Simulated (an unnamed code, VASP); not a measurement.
**One calculation of RbCl, two programs**

The input INCAR:

```
SYSTEM = RbCl
PREC = Accurate
ENCUT = 600
EDIFF = 1E-6
ISMEAR = 0
SIGMA = 0.02
LREAL = .FALSE.
LASPH = .TRUE.
NELM = 100
ALGO = Fast
ISIF = 3
LWAVE = .FALSE.
LCHARG = .FALSE.
GGA = PS
IBRION = 2
NSW = 100
EDIFFG = -0.005
```

KPOINTS

```
Automatic mesh
0
G
  6 6 6
  0 0 0
```

The input POSCAR:

```
RbCl
1.0
    3.9359705100      0.0000000000      0.0000000000
    0.0000000000      3.9359705100      0.0000000000
    0.0000000000      0.0000000000      3.9359705100
Rb Cl
1 1
Direct
    0.0000000000      0.0000000000      0.0000000000
    0.5000000000      0.5000000000      0.5000000000
```

Input for the unnamed code:

```yaml
crystal:
  lattice:
    - [3.93597051, 0.0, 0.0]
    - [0.0, 3.93597051, 0.0]
    - [0.0, 0.0, 3.93597051]
  atoms:
    - { symbol: Rb, position: [0.0, 0.0, 0.0] }
    - { symbol: Cl, position: [0.5, 0.5, 0.5] }
basis:
  ecutwfc: 420
kpoints:
  mp_grid: { grid: [6, 6, 6] }
hamiltonian:
  xc: pbesol
scf:
  occupations: { method: gaussian, width: 0.02 }
output:
  forces: true
  stress: true
  eigenvalues: true
relax:
  adjacent_minimum: "off"
  f_tol: 0.005
  max_steps: 80
  cell: { stress_tol: 0.05 }
```

Measurements of this composition are mostly on another form, of space group No. 225.

Alike in both runs: task relaxation of cell and atoms; functional PBEsol; k mesh 6 × 6 × 6; occupations gaussian, width 0.02 eV; no spin polarisation.

|  | VASP | unnamed code |
| --- | --- | --- |
| version | VASP 6.6.1 | unnamed code |
| potentials or method | VASP PAW PBE potentials, release 64 (Rb_sv, Cl) | scalar-relativistic, plane waves, PAW |
| plane-wave cutoff (eV) | 600 | 420 |
| valence electrons in the cell | 16 | 16 |

VASP gave:

```
gap on the k mesh at the Fermi level, each at its own relaxed structure (eV) : 4.92
relaxed volume (Å³/atom)                                                     : 29.45
relaxed cell length with the largest relative difference (Å)                 : 3.891
energy change over the relaxation (meV/atom)                                 : -2
```

Task: Estimate the unnamed code's values.

Result: gap on the k mesh at the Fermi level, each at its own relaxed structure (eV): 4.95; relaxed volume (Å³/atom): 29.32; relaxed cell length with the largest relative difference (Å): 3.885; energy change over the relaxation (meV/atom): -2.

Caveats: the PAW data sets were made with another functional, which shifts forces and pressure a little (VASP). A k mesh can miss the band edges. Expect the measured gap to be larger: semilocal functionals such as PBEsol lack the derivative discontinuity.

Time and hardware:

|  | unnamed code | VASP |
| --- | --- | --- |
| wall time | 3.7 s | not given |
| run on | 1 thread | 1 core |
| processor | Intel Xeon Platinum 8488C (Sapphire Rapids) | Intel Xeon Platinum 8259CL (Skylake/Cascade Lake) |
| launch command | `dft run input.yaml --threads 1 --pin off --max-ram 2560MiB --backend cpu --events-out ev --progress --plain --runs-dir out` | `mpirun -np 1 vasp_std > vasp.out` |

Each run was timed once on a host shared with other jobs, which can slow it. The unnamed code's time covers its whole relaxation, of 4 steps. The unnamed code was a development build.
